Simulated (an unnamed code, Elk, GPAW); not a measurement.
## Fitting the LDA energy curve of Pb

The structure is cubic, space group Fd-3m (No. 227). The conventional cell has a = 6.878 Å, b = 6.878 Å, c = 6.878 Å, α = 90.00°, β = 90.00°, γ = 90.00°. Around Pb (site symmetry -43m) lie 4 Pb at 2.98 Å.

This isn't the form of Pb at room conditions, which is fcc.

The cell was scaled at fixed shape and fractions and run with the unnamed code, all-electron LAPW, scalar-relativistic; LDA, k mesh 7 × 7 × 7 on the cell of 2 atoms, fermi-dirac occupations of 0.05 eV, no spin polarisation, no spin-orbit coupling. Energies are those that the program minimises, any entropy of the smearing included. For a metal such a mesh isn't converged to the digits shown.

```csv
V (Å³/atom),energy over the lowest row (meV/atom)
38.2318,7.01
39.0452,1.55
39.8587,0.00
40.6721,1.94
41.4855,?
42.2990,14.77
43.1124,25.00
```

Fit the third-order Birch-Murnaghan form, give V0, B0 and B′, and predict the energy left open.

With y = (V0/V)^(2/3), E = E0 + (9 V0 B0/16) [(y - 1)³ B′ + (y - 1)² (6 - 4y)]. Least squares through the rows shown give V0 = 39.7967 Å³/atom, E0 = -0.01 meV, B0 = 33.84 GPa (1 eV/Å³ = 160.218 GPa) and B′ = 4.77, with a largest miss of 0.01 meV. At V = 41.4855 the form with these constants gives 6.98 meV; the run gave 6.98 meV an atom. Other set-ups at this level, from all their volumes (Å³/atom, GPa): Elk, all-electron APW+lo, large basis: V0 39.871, B0 33.95; GPAW, the program's PAW data sets (release 1.2.1) made for this functional: V0 39.387, B0 34.35.

Wall time of the runs with 2 atoms in the input: LDA equation of state in the unnamed code, 4.3 min on one thread of Intel Xeon at 2.5 GHz (Skylake/Cascade Lake). The times give a sense of scale. The hosts were shared, so the times are rough. The unnamed code was a development build.
